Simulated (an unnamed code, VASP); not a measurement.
# BaO2 in VASP and in the unnamed code

```
CELL_PARAMETERS angstrom
-1.78872 1.78872 3.82734
1.78872 -1.78872 3.82734
1.78872 1.78872 -3.82734
ATOMIC_POSITIONS crystal
Ba 0.00000 0.00000 0.00000
O 0.39070 0.39070 0.00000
O 0.60930 0.60930 0.00000
```

Alike in both runs: task single point; functional PBE; k mesh 12 × 12 × 12; occupations gaussian, width 0.05 eV; no spin polarisation.

|  | VASP | unnamed code |
| --- | --- | --- |
| version | VASP 6.6.1 | unnamed code |
| potentials or method | VASP PAW PBE potentials, release 64 (Ba_sv, O) | scalar-relativistic, plane waves, PAW |
| plane-wave cutoff (eV) | 520 | 420 |
| valence electrons in the cell | 22 | 22 |

```csv
,VASP,unnamed code,unnamed code less VASP
gap on the k mesh at the Fermi level (eV),2.10,2.14,+0.045
least direct gap on the mesh (eV),2.24,2.27,+0.030
pressure (GPa),8.1,5.7,-2.44
largest component of the traceless stress (GPa),19.65,18.45,-1.201
rms of the force components (eV/Å),0.956,1.046,+0.0892
```

Atom by atom the forces differ by 0.089 eV/Å (rms over components).

Caveats: spin-orbit coupling is left out, which moves the levels of the heavy elements; forces of over 1 eV/Å show positions far from the minimum, so gaps and moduli don't describe the material at rest. As with any semilocal functional, this PBE gap is likely too small. A k mesh can miss the band edges.
